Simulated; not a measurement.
**BAs at 11 GPa (stress–strain coefficients): relaxed-ion elastic tensor**

The calculation used DFT LDA, scalar-relativistic, plane waves, PAW. Cutoff 420 eV, 12×12×6 k-points (Γ-centred), fixed occupations. No spin polarisation.

The cell, relaxed at 11 GPa:
```
B As
1.0
     3.25612    0.00000    0.00000
    -1.62806    2.81988    0.00000
     0.00000    0.00000    5.39839
B As
2 2
Cartesian
  0.0000 1.8799 2.0205
  1.6281 0.9400 4.7197
  0.0000 1.8799 0.0038
  1.6281 0.9400 2.7030
```

Other phases may be more stable at this pressure. The bands were filled as in an insulator; under compression the gap may have closed between mesh points.

Problem. Give the relaxed-ion elastic constants (GPa, Voigt order xx yy zz yz xz xy, on the axes of the cell above).

Solution.
```
411.9  96.3  56.4   0.0   0.0   0.0
 96.3 411.9  56.4   0.0   0.0   0.0
 56.4  56.4 472.8   0.0   0.0   0.0
  0.0   0.0   0.0 119.2   0.0   0.0
  0.0   0.0   0.0   0.0 119.2   0.0
  0.0   0.0   0.0   0.0   0.0 157.8
```

Problem. Is the crystal stable against homogeneous strain?

Solution. Yes: the least eigenvalue of the tensor is 119.3 GPa.

Problem. And the moduli of a polycrystal (Hill averages)?

Solution. B = 190 GPa, G = 149 GPa, E = 354 GPa, ν = 0.19.

This wurtzite form isn't the usual stable structure of the compound at low pressure.

Cost: 1 run of about 5.7 core-minutes, on AMD EPYC 7R43 (Zen 3) (shared hosts).